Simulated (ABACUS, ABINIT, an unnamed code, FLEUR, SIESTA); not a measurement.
**One calculation of LaP, 5 ways**

```
CELL_PARAMETERS angstrom
0.00000 3.01250 3.01250
3.01250 0.00000 3.01250
3.01250 3.01250 0.00000
ATOMIC_POSITIONS crystal
La 0.01133 0.99369 0.99740
P 0.48701 0.49990 0.50433
```

Atoms were shifted at random by some hundredths of an Å from the given cell, which wasn't relaxed again for these runs.

Alike in all runs: task single point; functional PBEsol; k mesh 8 × 8 × 8; occupations fermi-dirac, width 0.05 eV; no spin polarisation; no spin-orbit coupling. A missing gap at this level doesn't show that the real crystal is a metal. Pressure is positive in compression and, in plane waves, holds the error of the finite cutoff.

```csv
program and potentials,plane-wave cutoff (eV),notes,band gap (eV),pressure (GPa),largest force (eV/Å),energy over the undisturbed cell (meV/atom)
"SIESTA, files PseudoDojo sr-pbesol-0.4.1-standard, DZP (energy shift 0.003 Ry; two zetas on semicore shells)",-,atomic basis,no gap,-0.33,0.321,6.93
"unnamed code, all-electron LAPW, scalar-relativistic",-,-,?,?,?,-
"FLEUR, all-electron, FLAPW",-,-,no gap,-,0.197,3.72
"ABACUS, PseudoDojo NC SR 0.4.1 PBEsol standard, plane waves",1510,-,no gap,-1.70,0.196,3.75
"ABINIT, PseudoDojo NC SR PBEsol v0.4.1 standard",1497,-,no gap,-1.70,0.196,3.73
```

**Question.** Estimate from the other rows what the run with the unnamed code, all-electron LAPW, scalar-relativistic gave.

**Answer.** No band gap; pressure -1.58 GPa; largest force 0.196 eV/Å. The other rows, which needn't bracket it: pressure -1.70 to -0.33; largest force 0.196 to 0.321; energy over the undisturbed cell 3.72 to 6.93.

Wall time with 2 atoms in the input: PBEsol single point in the unnamed code, 25 s on 2 threads. The hosts were shared with other jobs. The unnamed code was a development build.
